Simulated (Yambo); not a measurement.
Input of a Yambo 5.3.0 run:

File g0w00.in:

```
gw0
dyson
el_el_corr
rim_cut
HF_and_locXC
ppa
em1d
RandQpts= 1000000
RandGvec= 50 RL
EXXRLvcs= 84 Ry
VXCRLvcs= 84 Ry
Chimod= "HARTREE"
% BndsRnXp
 1 | 158 |
%
NGsBlkXp= 12 Ry
% LongDrXp
 1 | 1 | 1 |
%
PPAPntXp= 27.21138 eV
% GbndRnge
 1 | 158 |
%
GTermKind= "BG"
DysSolver= "n"
ExtendOut
% QPkrange
 1 | 1 | 7 | 10 |
 7 | 7 | 7 | 10 |
%
```

Contents of scf.in:

```
&CONTROL
  calculation = 'scf'
  prefix = 'pwscf'
  outdir = './tmp'
  pseudo_dir = './pseudo'
/
&SYSTEM
  ibrav = 0
  nat = 2
  ntyp = 2
  ecutwfc = 84
  nbnd = 14
  occupations = 'smearing'
  smearing = 'fd'
  degauss = 0.00367493
  force_symmorphic = .true.
/
&ELECTRONS
  conv_thr = 4d-10
  electron_maxstep = 120
  mixing_beta = 0.5
/
ATOMIC_SPECIES
Ba   137.3270 Ba.upf
O     15.9990 O.upf
CELL_PARAMETERS angstrom
   0.0000000000    2.8214603120    2.8214603120
   2.8214603120    0.0000000000    2.8214603120
   2.8214603120    2.8214603120    0.0000000000
ATOMIC_POSITIONS crystal
Ba     0.0000000000    0.0000000000    0.0000000000
O      0.5000000000    0.5000000000    0.5000000000
K_POINTS automatic
8 8 8 0 0 0
```

The input nscf.in:

```
&CONTROL
  calculation = 'nscf'
  prefix = 'pwscf'
  outdir = './tmp'
  pseudo_dir = './pseudo'
/
&SYSTEM
  ibrav = 0
  nat = 2
  ntyp = 2
  ecutwfc = 84
  nbnd = 158
  occupations = 'fixed'
  force_symmorphic = .true.
/
&ELECTRONS
  conv_thr = 1d-08
  diago_full_acc = .true.
  diago_thr_init = 1d-06
/
ATOMIC_SPECIES
Ba   137.3270 Ba.upf
O     15.9990 O.upf
CELL_PARAMETERS angstrom
   0.0000000000    2.8214603120    2.8214603120
   2.8214603120    0.0000000000    2.8214603120
   2.8214603120    2.8214603120    0.0000000000
ATOMIC_POSITIONS crystal
Ba     0.0000000000    0.0000000000    0.0000000000
O      0.5000000000    0.5000000000    0.5000000000
K_POINTS automatic
4 4 4 0 0 0
```

Potentials or basis: PseudoDojo 0.4.1 SR PBEsol standard.

Command:

```console
$ OMP_NUM_THREADS=1 pw.x -in scf.in > scf.out
$ OMP_NUM_THREADS=1 pw.x -in nscf.in > nscf.out
$ cd tmp/pwscf.save; p2y; mv SAVE ../..; cd ../..
$ OMP_NUM_THREADS=1 yambo
$ OMP_NUM_THREADS=1 yambo -F g0w00.in -J g0w00 -C g0w00_out
```

(1) What does it give for the quasiparticle gap?

(2) Predict the least direct quasiparticle gap.

(3) What does it give for the band gap on the k mesh, mean-field level?

(4) Predict the quasiparticle gap at Γ.

(5) Predict the band gap of the same states before the correction.

Answers

(1) 3.42 eV.

(2) 3.42 eV.

(3) 2.09 eV, direct.

(4) 4.67 eV.

(5) 2.09 eV.

Caveat: the k mesh is coarse (spacing up to 0.48 Å⁻¹), so the values aren't converged; this release of the barium file is off; this version prints the column dSc/dw multiplied by 27.2; the terminator is approximate in this version, by hundredths of an eV; spin-orbit coupling is left out, which moves the levels of the heavy elements.

Time and hardware: the Yambo run behind this (2 atoms in its input) took 5.8 min on one thread of Arm Neoverse V1. The host was shared, so the time is rough. The ground-state run before it isn't counted.
